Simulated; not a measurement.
# CuO (Tenorite) (C2/c): further runs, part 2 of 2

## (5) Relaxation of cell and atoms, BLYP+D4

input.yaml reads:

```yaml
crystal:
  lattice:
    - [2.34185, -1.7113, 0.0]
    - [2.34185, 1.7113, 0.0]
    - [-0.8500274268, 0.0, 5.0578693947]
  atoms:
    - { symbol: Cu, position: [0.5, 0.0, 0.5] }
    - { symbol: Cu, position: [0.0, 0.5, 0.0] }
    - { symbol: O, position: [0.4184, 0.5816, 0.75] }
    - { symbol: O, position: [0.5816, 0.4184, 0.25] }
hamiltonian:
  xc: blyp
  pseudopotentials: { kind: paw }
  dispersion: d4
kpoints:
  mp_grid: { grid: [10, 10, 5] }
scf:
  occupations: { method: fermi_dirac, width: 0.05 }
output:
  forces: true
  stress: true
relax:
  f_tol: 0.01
  max_steps: 40
  cell: { stress_tol: 0.05 }
```

The run is started by

```console
$ dft run input.yaml --threads 2 --pin off --max-ram 5632MiB --backend cpu --events-out ev --progress --plain --runs-dir out
```

Wall time 4.2 min (2 threads of Intel Xeon at 2.50GHz (Skylake/Cascade Lake), shared host); peak memory 0.46 GiB.

It converged, with:

* Free energy: -14407.0828 eV
* Relaxed volume: 11.02 Å³/atom
* Relaxed cell: a = 2.919 Å, b = 2.919 Å, c = 5.175 Å, α = 90.01°, β = 90.01°, γ = 89.69°
* Space group after relaxing (to 0.05 Å): P4_2/mmc (No. 131)
* Energy gained by relaxing: 37.3 meV/atom
* Ionic steps: 22
* Pressure after relaxing: 0.0 GPa

Step by step:
```csv
step,energy change (eV),largest force (eV/Å),volume (Å³)
1,0.0000,0.2245,40.54
2,-0.0244,0.2168,41.45
3,-0.0514,0.0711,42.89
4,-0.0619,0.0380,42.98
5,-0.0670,0.0052,43.00
6,-0.0673,0.0005,42.96
7,-0.0672,0.0000,42.97
8,-0.1067,0.0010,42.97
9,-0.1225,0.0054,43.58
10,-0.1263,0.0014,43.87
11,-0.1266,0.0005,43.84
12,-0.1408,0.0015,43.84
13,-0.1448,0.0174,43.97
14,-0.1447,0.0057,44.08
15,-0.1449,0.0000,44.03
16,-0.1449,0.0001,44.04
17,-0.1478,0.0004,44.04
18,-0.1484,0.0003,44.07
19,-0.1484,0.0001,44.08
20,-0.1488,0.0001,44.08
21,-0.1489,0.0002,44.09
22,-0.1490,0.0002,44.09
```

Final structure:
```yaml
crystal:
  lattice:
    - [2.06324, -2.05816, 0.16047]
    - [2.06324, 2.05816, 0.16047]
    - [-0.40232, 0.00000, 5.15951]
  atoms:
    - { symbol: Cu, position: [0.50000, 0.00000, 0.50000] }
    - { symbol: Cu, position: [0.00000, 0.50000, 0.00000] }
    - { symbol: O, position: [0.49994, 0.50006, 0.75000] }
    - { symbol: O, position: [0.50006, 0.49994, 0.25000] }
```

Caveat: the plane-wave basis is chosen anew once the cell has moved, so the energies of steps on either side of that aren't comparable; the pressure holds a Pulay correction of +0.8 GPa for the finite cutoff; the run has no spin polarisation; the PAW data sets come from PBE, with cores solved anew for the run's functional, which leaves a small shift of forces and pressure. Zero-point motion and thermal expansion aren't in these numbers.

## (6) Single point, PBE

Edit input.yaml of step 5 so:

```diff
@@ -11,5 +11,4 @@
 hamiltonian:
-  xc: blyp
+  xc: pbe
   pseudopotentials: { kind: paw }
-  dispersion: d4
 kpoints:
@@ -17,3 +16,3 @@
 scf:
-  occupations: { method: fermi_dirac, width: 0.05 }
+  occupations: { method: gaussian, width: 0.029 }
 output:
@@ -21,5 +20,2 @@
   stress: true
-relax:
-  f_tol: 0.01
-  max_steps: 40
-  cell: { stress_tol: 0.05 }
+  eigenvalues: true
```

Potentials or basis: built-in PAW.

The run is started by

```console
$ dft run input.yaml --threads 2 --pin off --max-ram 5632MiB --backend cpu --events-out ev --progress --plain --runs-dir out
```

What it wrote:

```text
Warning: RAYON_NUM_THREADS=2 ignored (pool sized by the plan → 2); use --threads N
Engine: dft, x86_64-unknown-linux-gnu
Pseudopotentials: kind: paw
Pseudopotential: Cu, paw, valence charge 19, recommended cutoff 420 eV (normal), Cu.paw
Pseudopotential: O, paw, valence charge 6, recommended cutoff 420 eV (normal), O.paw
Functional definition: PBE
  parameter kappa = 0.804
  parameter beta = 0.06672455060314922
  exchange = pbe_x(kappa = kappa, mu = beta*pi^2/3)
  correlation = pbe_c(beta = beta)
Crystal: 4 atoms, lattice volume = 40.540 Å³
Basis set: ecut = 420 eV, 787 PW (Γ), exchange–correlation on 40×40×72 points (8 copies of the dense FFT grid, shifted against one another)
Bands: 30, of which v1, the nominal top of the filled ones, is band 25 counted from 1 (24 counted from 0)
Symmetry: 4 space group operations
Space group: C2/c (ITA 15), of the structure as read, at distance tolerance 3.4e-5 Å
k-points: 141 of 500
Non-local potential: Cu, projectors of the file, l = 0: 3, l = 1: 2, l = 2: 3, l = 3: 1
Non-local potential: O, projectors of the file, l = 0: 2, l = 1: 2, l = 2: 1
PAW form: soft (Blöchl's): semilocal exchange-correlation on the pseudo side does not see the compensation charge
PAW one-centre angular grid: Cu, 590 points (default); XC on 64 Gauss nodes
PAW one-centre angular grid: O, 110 points (default); XC on 64 Gauss nodes
Initial density: superposition of atomic densities (neutral atoms: chi_scale 0, normalization atom), corrected by the library's trained network
Initial wavefunctions: pseudopotential atomic-orbital guess
Functional: x = pbe(κ = 0.804, μ = 0.2195149727645171), c = pbe(β = 0.06672455060314922)
SCF iter   1: F=—  HF=-14382.351006 eV  |F-HF|=—  |Δ(HF+E_count)|=         —  Δρ=5.15e-3  dr2=2.63e-3  ethr=1.77e-3  ⟨swp⟩=5.7  Hψ=14956  notcnv=0
preconditioner: auto → Kerker (q_TF=auto, 2.825 Å⁻¹)  [metal: Δε(μ)=0.008 eV  Ē_g=11.246 eV  σ=0.029 eV  W_gap=0.15  n_scr=20 (ndim 8)  ℏωp=34.0 eV  f_vac=0.000  D(μ)=2.27/eV (n_scr^D=22)]
SCF iter   2: F=—  HF=-14382.350397 eV  |F-HF|=—  |Δ(HF+E_count)|=   6.09e-4  Δρ=2.52e-3  dr2=7.79e-4  ethr=5.26e-6  ⟨swp⟩=2.0  Hψ=7933  notcnv=0  defer=12
SCF iter   3: F=—  HF=-14382.350218 eV  |F-HF|=—  |Δ(HF+E_count)|=   1.78e-4  Δρ=3.89e-4  dr2=4.74e-5  ethr=1.56e-6  ⟨swp⟩=2.9  Hψ=6426  notcnv=0  defer=12
SCF iter   4: F=—  HF=-14382.350235 eV  |F-HF|=—  |Δ(HF+E_count)|=   1.70e-5  Δρ=1.42e-4  dr2=6.87e-6  ethr=9.48e-8  ⟨swp⟩=2.1  Hψ=6532  notcnv=0  defer=12
SCF iter   5: F=—  HF=-14382.350236 eV  |F-HF|=—  |Δ(HF+E_count)|=   1.03e-6  Δρ=7.03e-5  dr2=1.17e-6  ethr=1.37e-8  ⟨swp⟩=2.5  Hψ=6595  notcnv=0  defer=12
SCF iter   6: F=—  HF=-14382.350236 eV  |F-HF|=—  |Δ(HF+E_count)|=   4.25e-8  Δρ=3.63e-5  dr2=3.63e-7  ethr=2.34e-9  ⟨swp⟩=2.0  Hψ=7485  notcnv=0  defer=12
SCF iter   7: F=-14382.350236 eV  HF=-14382.350236 eV  |F-HF|=1.11e-8  |Δ(HF+E_count)|=   7.39e-8  Δρ=8.52e-6  dr2=2.74e-8  ethr=2.00e-10  ⟨swp⟩=5.2  Hψ=17037  notcnv=0
SCF 1 converged in 7 iterations: F = -14382.350236 eV  dr2 = 2.74e-8
SCF converged after 7 iterations
Free energy (F): -14382.350236 eV
Harris-Foulkes:  -14382.350236 eV  (|F-HF|=1.11e-8)
Internal energy: -14382.349160 eV  (E = F + TS)
E sigma→0 (E₀):  -14382.349698 eV
Entropy (-TS):   -0.001076 eV (-0.269 meV/atom)
Fermi energy:    12.248444 eV
--- Per-component energies (eV) ---
  E_band       = -854.286641
  E_kinetic    = 943.174710
  E_local      = -9663.217618  (includes V_loc(G=0)·N_el)
  E_nonlocal   = 879.141381
  E_hartree    = 4186.599246
  E_xc         = -323.943668
  E_vxc        = -415.866607  (∫ρ·V_xc dr)
  E_paw        = -3639.780846  (= ΣΔE_a)
  E_vpaw       = -970.708316  (= ΣTr[D̂ρ^β])
  E_aug_tail   = 0.005569  (compensation charges beyond the density's cutoff)
  E_ewald      = -6764.327933
  E_smearing   = -0.001076  (= −TS)
  E_closure    = -0.000000  (closes the sum)
  Σ components = -14382.350236   (vs F -14382.350236, Δ=0.00e0)
--- Forces (eV/Å), atoms counted from 1 ---
  atom   1  Cu     0.00000000    -0.00000000     0.00000000
  atom   2  Cu     0.00000000     0.00000000    -0.00000000
  atom   3  O      0.00000000    -0.26142317    -0.00000000
  atom   4  O      0.00000000     0.26142317     0.00000000
  max |Σ_I F_I| component: 9.47e-30 eV/Å
--- Stress (GPa, compression-positive) ---
        5.454515      -0.000000      -1.272278
       -0.000000       6.910893       0.000000
       -1.272281       0.000000       4.697643
  P = ⅓ Tr σ = 5.6877 GPa (56.877 kbar)
--- Band table (eV; the first three rows and the last of 141) ---
  k-point 0: bands = ["-100.3352", "-100.3346", "-57.8700", "-57.8697", "-57.8381", "-57.8295", "-57.4241", "-57.4235", "-7.7321", "-6.3954", "4.0444", "6.6589", "7.0572", "8.9309", "9.1072", "9.1149", "9.1798", "9.2717", "9.5456", "9.6353", "9.8693", "10.0360", "10.0953", "10.5896", "12.4589", "13.1958", "13.9431", "18.2476", "20.3783", "25.5750"]
  k-point 1: bands = ["-100.3352", "-100.3347", "-57.8699", "-57.8697", "-57.8373", "-57.8304", "-57.4240", "-57.4236", "-7.6243", "-6.5489", "4.4248", "6.7401", "7.0871", "8.3179", "8.5874", "8.6477", "9.2916", "9.4773", "9.7343", "9.7490", "9.9677", "10.1565", "10.3384", "10.4847", "12.4273", "13.0402", "14.4764", "17.6934", "21.2135", "25.6164"]
  k-point 2: bands = ["-100.3350", "-100.3348", "-57.8698", "-57.8698", "-57.8352", "-57.8325", "-57.4239", "-57.4237", "-7.3261", "-6.9189", "5.4519", "6.8417", "6.9460", "7.1361", "8.2110", "8.2703", "9.4502", "9.5435", "9.8129", "9.8807", "9.9390", "10.1522", "10.6086", "10.7213", "12.3981", "12.6699", "15.5810", "16.7066", "22.9210", "24.8661"]
  k-point 140: bands = ["-100.3336", "-100.3335", "-57.8831", "-57.8819", "-57.8343", "-57.8324", "-57.4326", "-57.4317", "-6.3280", "-6.2171", "5.3731", "5.8829", "6.5761", "6.6608", "7.0366", "7.4255", "9.4065", "9.6975", "9.9888", "10.0085", "10.5132", "10.5246", "10.9112", "11.0054", "11.5647", "12.2135", "16.8653", "18.0358", "20.8826", "21.5766"]
```

It took 9.5 s on 2 threads of Intel Xeon at 2.50GHz (Skylake/Cascade Lake), shared host; peak memory 0.43 GiB.

What came out:

```yaml
Free_energy: -14382.3502 eV
Pressure: 5.7 GPa
Largest_force: 0.261 eV/Å
Band_gap_on_the_k_mesh: none (metal or under the smearing width)
```

Forces on the atoms (eV/Å):
```
Cu   0.000  0.000  0.000
Cu   0.000  0.000  0.000
O    0.000 -0.261  0.000
O    0.000  0.261  0.000
```

Caveat: the pressure holds a Pulay correction of +0.7 GPa for the finite cutoff; the run has no spin polarisation; semilocal functionals often make such compounds metallic where correlation or magnetic order opens a gap, which also shifts bond lengths. With open d or f shells a metallic result of PBE can be an artefact of self-interaction; +U or a hybrid may open a gap.

## (7) Overview

| task | level | cell | smearing | gap on the mesh (eV) | pressure (GPa) | relaxed volume (Å³/atom) |
| --- | --- | --- | --- | --- | --- | --- |
| relaxation of cell and atoms | PBEsol | relaxed | fermi-dirac 0.05 eV | - | 0.0 | 10.67 |
| relaxation of cell and atoms | RPBE | relaxed | fermi-dirac 0.05 eV | none | 0.0 | 11.61 |
| relaxation of cell and atoms | BLYP+D3(BJ) | relaxed | fermi-dirac 0.05 eV | - | 0.0 | 10.98 |
| relaxation of cell and atoms | BLYP+D4 | relaxed | fermi-dirac 0.05 eV | - | 0.0 | 11.02 |
| single point | PBE | as given | gaussian 0.029 eV | none | 5.7 | - |

Alike in all rows: potentials or basis built-in PAW; no spin polarisation; k mesh 10 × 10 × 5; cutoff (eV) 420.

Caveats: the run has no spin polarisation; the plane-wave basis is chosen anew once the cell has moved, so the energies of steps on either side of that aren't comparable (some runs); the PAW data sets come from PBE, with cores solved anew for the run's functional, which leaves a small shift of forces and pressure (some runs); semilocal functionals often make such compounds metallic where correlation or magnetic order opens a gap, which also shifts bond lengths (some runs); the volume moved by +15 % from the deposited cell, more than functionals usually miss (some runs).

Total energies depend on the potentials used, so only differences within one code and one set of settings carry meaning.
